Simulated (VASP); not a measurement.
# MgSe (database structure): one r²SCAN single-point calculation in two programs

```
Mg Se
1.0
     0.00000    2.97354    2.97354
     2.97354    0.00000    2.97354
     2.97354    2.97354    0.00000
Mg Se
1 1
Direct
  0.00000 0.00000 0.00000
  0.25000 0.25000 0.25000
```

Each program uses its own PAW datasets. VASP's cell holds 8 valence electrons and the unnamed code's 26. The unnamed code's stress includes a Pulay correction; VASP's doesn't.

Cutoffs: 520 eV in VASP, 500 eV in the unnamed code. k meshes: 8×8×8 and 8×8×8.

```json
{"": "gap between bands v and c", "VASP": "3.32 eV", "unnamed code": "3.33 eV"}
{"": "least direct gap", "VASP": "3.32 eV", "unnamed code": "3.33 eV"}
{"": "pressure", "VASP": "-0.2 GPa", "unnamed code": "0.0 GPa"}
```

Band v is the last that the valence electrons fill when counted band by band, and c is the next. Levels in eV from the top of v, the unnamed code:

```json
{"point": "Γ", "v−1": "0.00", "v": "0.00", "c": "3.33", "c+1": "7.79"}
{"point": "X", "v−1": "-1.11", "v": "-1.11", "c": "3.89", "c+1": "5.52"}
{"point": "K", "v−1": "-1.94", "v": "-0.88", "c": "4.81", "c+1": "7.02"}
{"point": "L", "v−1": "-0.37", "v": "-0.37", "c": "4.92", "c+1": "7.54"}
{"point": "W", "v−1": "-1.89", "v": "-1.39", "c": "5.66", "c+1": "7.91"}
```

VASP:

| point | v−1 | v | c | c+1 |
| --- | --- | --- | --- | --- |
| Γ | 0.00 | 0.00 | 3.32 | 7.77 |
| X | -1.12 | -1.12 | 3.88 | 5.51 |
| K | -1.94 | -0.89 | 4.80 | 7.00 |
| L | -0.37 | -0.37 | 4.90 | 7.52 |
| W | -1.90 | -1.39 | 5.66 | 7.88 |

The r2SCAN single point behind this (2 atoms in its input) took 42 s (wall time) on one MPI rank of Intel Xeon Platinum 8488C. The command was `mpirun -np 1 vasp_std`. The host was shared with other jobs.
